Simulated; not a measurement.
**NiPt: the effect of functional**

The system is NiPt.

```xyz
2
Lattice="2.7631 0.0000 0.0000 0.0000 2.7631 0.0000 0.0000 0.0000 3.6485" Properties=species:S:1:pos:R:3 pbc="T T T"
Pt    0.0000    0.0000    0.0000
Ni    1.3815    1.3815    1.8243
```

The cell comes from a database or a generator and needn't be the stable form of this composition.

The cell isn't the ideal one: volume scaled by 1.06.

Alike in all runs:

| Property | Result |
| --- | --- |
| Program | unnamed code |
| Task | single point |
| Potentials or basis | all-electron LAPW, scalar-relativistic |
| Cutoff | 278 eV (chosen from the basis error) |
| Basis error allowed | 0.001 eV/atom |
| k mesh | 10 × 10 × 8 |
| Occupations | fermi-dirac, width 0.05 eV |
| Spin | collinear spin, ferromagnetic start |
| Starting moments | [0.0, 1.0] μB |

```tsv
functional	pressure (GPa)	moment (μB)
LDA	-22.4	1.09
PBEsol	?	?
r2SCAN	-10.9	1.42
```

Problem. What does the run with functional PBEsol give?

Solution. Pressure -16.6 GPa; moment 1.15 μB.

Wall time of the runs with 2 atoms in the input: LDA single point, 59 s; PBEsol single point, 65 s; r2SCAN single point, 15 min. They ran on 2 threads of Arm Neoverse V1. Each time covers all that its run computed. The hosts were shared, and the program was a development build.
